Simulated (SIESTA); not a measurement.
Runs of SIESTA 5.4.2 on Li2O. It takes space group Fm-3m (No. 225, cubic). Conventional cell: a = 4.654 Å, b = 4.654 Å, c = 4.654 Å, α = 90.00°, β = 90.00°, γ = 90.00°. O (site symmetry m-3m) has 8 Li at 2.02 Å as nearest neighbours. Li (site symmetry -43m) has 4 O at 2.02 Å as nearest neighbours. The cell comes from a database or a generator and needn't be the stable form of this composition.

```csv
level,gap on the mesh (eV),pressure (GPa),relaxed volume (Å³/atom)
vdW-DF-cx,5.01,-0.1,8.51
vdW-DF2,5.24,0.0,8.69
optB88-vdW,5.29,0.0,(b)
vdW-DF-C09,5.17,0.0,8.28
vdW-DF,(a),0.0,8.74
VV10,5.11,0.0,8.38
```

Alike in all rows: task relaxation of cell and atoms; potentials or basis PseudoDojo 0.4 standard (PBE files), DZP (energy shift 0.003 Ry; two zetas on semicore shells); no spin polarisation; cell relaxed; k mesh 7 × 7 × 7; smearing fermi-dirac 0.05 eV; grid cutoff 800 Ry; energy shift 0.003 Ry.

Fill in the values left out.

(a) 5.14; (b) 8.37.

Caveats: the potentials were made for another functional, which shifts forces and pressure; an odd mesh through Γ misses points on the zone boundary, where band edges often lie; the basis of atomic orbitals isn't converged, which shifts pressures, moduli and gaps; the non-local part is tabulated coarsely and may be off by about a percent (some runs).

Runs at the PBE level aren't shown here.

Wall times with 3 atoms in the input: VV10 cell relaxation, 1.8 min; optB88-vdW cell relaxation, 1.9 min; vdW-DF-cx cell relaxation, 2 min; vdW-DF2 cell relaxation, 3.3 min; vdW-DF-C09 cell relaxation, 3.3 min; vdW-DF cell relaxation, 3.3 min. They ran on one thread of Intel Xeon 6975P-C (Granite Rapids). Each time covers all that its run computed. The hosts were shared with other jobs, which can slow a run.
